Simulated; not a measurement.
Crystal: SrAs2Ru2.

```
Ru Sr As
1.0
    -2.08740    2.08740    5.70048
     2.08740   -2.08740    5.70048
     2.08740    2.08740   -5.70048
Ru Sr As
2 1 2
Cartesian
  0.0000 2.0874 2.8502
  2.0874 0.0000 2.8502
  0.0000 0.0000 0.0000
  0.0000 0.0000 4.0676
  0.0000 0.0000 7.3334
```

The cell is a database's computed one.

Base run:

- Program: an electronic-structure code
- Functional: PBEsol
- Potentials or basis: built-in PAW
- Cutoff: 420 eV
- Density cutoff: 1680 eV
- k mesh: 7 × 7 × 7
- Occupations: fermi-dirac, width 0.05 eV
- Spin: spin-orbit coupling, no magnetisation

Its results: band gap on the k mesh none (metal or under the smearing width); pressure -2.5 GPa; largest force 0.069 eV/Å.

Problem. The run is repeated on the same cell with these changes: functional from PBEsol to r2SCAN; cutoff from 420 eV to 500 eV; density cutoff from 1680 eV to 2000 eV. What comes out?

Solution. Band gap on the k mesh none (metal or under the smearing width); pressure -0.2 GPa; largest force 0.027 eV/Å.

Caveats: the PAW data sets come from PBE, with cores solved anew for the run's functional, which leaves a small shift of forces and pressure.

Not every run made on this cell is shown here.

Wall time of the runs with 5 atoms in the input: PBEsol band structure with spin-orbit coupling, 2 min; r2SCAN band structure with spin-orbit coupling, 2.9 min. They ran on 2 threads of Intel Xeon 6975P-C (Granite Rapids). This isn't a like-for-like benchmark. The hosts were shared, so the times are rough. The program was a development build.
